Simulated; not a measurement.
The system is RbCl.

```xyz
2
Lattice="3.9360 0.0000 0.0000 0.0000 3.9360 0.0000 0.0000 0.0000 3.9360" Properties=species:S:1:pos:R:3 pbc="T T T"
Rb    0.0000    0.0000    0.0000
Cl    1.9680    1.9680    1.9680
```

Measurements of this composition are mostly on another form, of space group No. 225.

Base run:

| Item | Value |
| --- | --- |
| Program | unnamed code |
| Functional | HSE06 form with a typed share of exact exchange |
| Potentials or basis | built-in PAW |
| Cutoff | 420 eV (not typed: the program's choice for these potentials) |
| k mesh | 4 × 4 × 4 |
| Occupations | fermi-dirac, width 0.05 eV |
| Spin | no spin polarisation |

Its results: band gap on the k mesh 5.54 eV, indirect (least direct gap 5.64 eV); pressure 0.6 GPa.

Task: The run is repeated on the same cell with these changes: screening (1/å) from 0.6 to 0.4. What comes out?

Result: Band gap on the k mesh 5.85 eV, indirect (least direct gap 5.95 eV); pressure 0.5 GPa.

Caveats: the PAW data sets come from PBE, with cores solved anew for the run's functional, which leaves a small shift of forces and pressure; the thresholds are loose for stress.

A k mesh can miss the band edges.

Of two timed runs behind this (inputs of 2 atoms), the shorter took 8.4 s of wall time and the longer 9.2 s, on 2 threads of Intel Xeon Platinum 8223CL (Skylake/Cascade Lake). The hosts were shared, so the times are rough. The program was a development build.
